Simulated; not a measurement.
**Calculated ²³Na NMR of the central transition for Na2PHO4**

Cell: a Materials Project structure (computed, not necessarily an observed phase), taken as it stands.

Space group P2_1 (No. 4); a = 5.5136, b = 6.9835, c = 5.5227 Å, β = 116.39°.

| site | Wyckoff | site symmetry | x | y | z |
| --- | --- | --- | --- | --- | --- |
| Na1 | 2a | 1 | 0.7497 | 0.2514 | 0.3801 |
| Na3 | 2a | 1 | 0.0133 | 0.0081 | 0.9942 |
| H | 2a | 1 | 0.4555 | 0.4753 | 0.9587 |
| P | 2a | 1 | 0.3880 | 0.2377 | 0.6665 |
| O9 | 2a | 1 | 0.2978 | 0.4279 | 0.7829 |
| O11 | 2a | 1 | 0.6978 | 0.5626 | 0.2168 |
| O13 | 2a | 1 | 0.6969 | 0.2485 | 0.7788 |
| O15 | 2a | 1 | 0.2334 | 0.2498 | 0.3593 |

One atom of each set is listed.

The numbers come from a DFT calculation (r2SCAN, plane waves and PAW, scalar-relativistic, 500 eV cutoff, Γ-centred 4×3×4 k-points, Fermi–Dirac smearing 0.02 eV).

²³Na has I = 3/2 and Q = 104.0 mb (Pyykkö 2018); at 18.8 T its Larmor frequency is ν₀ = 211.9 MHz. Only the quadrupole interaction is simulated: positions count from each site's isotropic chemical shift, and J coupling is left out, as are shift anisotropy and dipolar coupling, which fast spinning averages.

(1) Give C_Q, η, the quadrupolar product P_Q = |C_Q|(1 + η²/3)^½, the second-order isotropic shift and the breadth of the pattern (fast magic-angle spinning) for each Na site.

Answers

(1) 

| site | first shell | C_Q (MHz) | η | P_Q (MHz) | δ_QIS (ppm) | breadth (kHz) |
| --- | --- | --- | --- | --- | --- | --- |
| Na1 | 3 O at 2.32–2.40 Å; also 5 O at 2.72–3.20 Å | 3.70 | 0.51 | 3.86 | -8.29 | 4.08 |
| Na3 | 6 O at 2.33–2.58 Å | -2.21 | 0.23 | 2.23 | -2.77 | 1.33 |

δ_QIS = −(ν_Q²/30ν₀²)[I(I+1) − 3/4](1 + η²/3) × 10⁶ ppm with ν_Q = 3|C_Q|/[2I(2I−1)]; it falls as 1/B₀² in ppm, and the breadth as 1/B₀ in kHz.

At this cell the principal stresses reach 5 GPa in size with r2SCAN, which can matter for small gradients. The largest force is 0.5 eV/Å, so the atoms aren't at the calculated equilibrium and relaxing them would move these values.

Run time: a run of the calculation behind this (16 atoms in its input) took 76 s on one thread of Arm Neoverse V2. Command: `dft run input.yaml --threads 1 --pin off --max-ram 2560MiB --backend cpu --events-out ev --progress --plain --runs-dir out`. The host was shared, so the time is rough. The program was a development build.
